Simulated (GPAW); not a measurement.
BaBrF, 6 atoms in the cell. It takes space group P4/nmm (No. 129, tetragonal). Conventional cell: a = 4.508 Å, b = 4.508 Å, c = 7.441 Å, α = 90.00°, β = 90.00°, γ = 90.00°. Around Ba (site symmetry 4mm) lie 4 F at 2.67 Å. Around Br (site symmetry 4mm) lie 5 Ba at 3.40 to 3.41 Å and 4 F at 3.45 Å and 4 Br at 3.89 Å. F (site symmetry -4m2) has 4 Ba at 2.67 Å as nearest neighbours. 

* Program: GPAW 26.7.0
* Task: single point
* Functional: PBEsol
* Potentials or basis: PAW data sets generated in the run's folder for this functional
* Cutoff: 800 eV
* Basis: pw
* k mesh: 6 × 6 × 4
* Occupations: fermi-dirac, width 0.05 eV
* Spin: no spin polarisation
* Maxiter: 150

Potentials or basis: PAW data sets generated in the run's folder for this functional, pw.

Command:

```bash
$ gpaw-setup -f PBEsol Ba Br F
$ OMP_NUM_THREADS=1 python run.py
```

Hardware: 1 thread of Intel(R) Xeon(R) 6975P-C (Granite Rapids), on a shared host.

How long does it take, and how much memory?

It took 98 s on 1 thread of Intel(R) Xeon(R) 6975P-C (Granite Rapids), with other jobs on the host, peak memory 0.43 GiB. Counts: scf iterations 11, plane waves 7800, bands 40, k points 30.
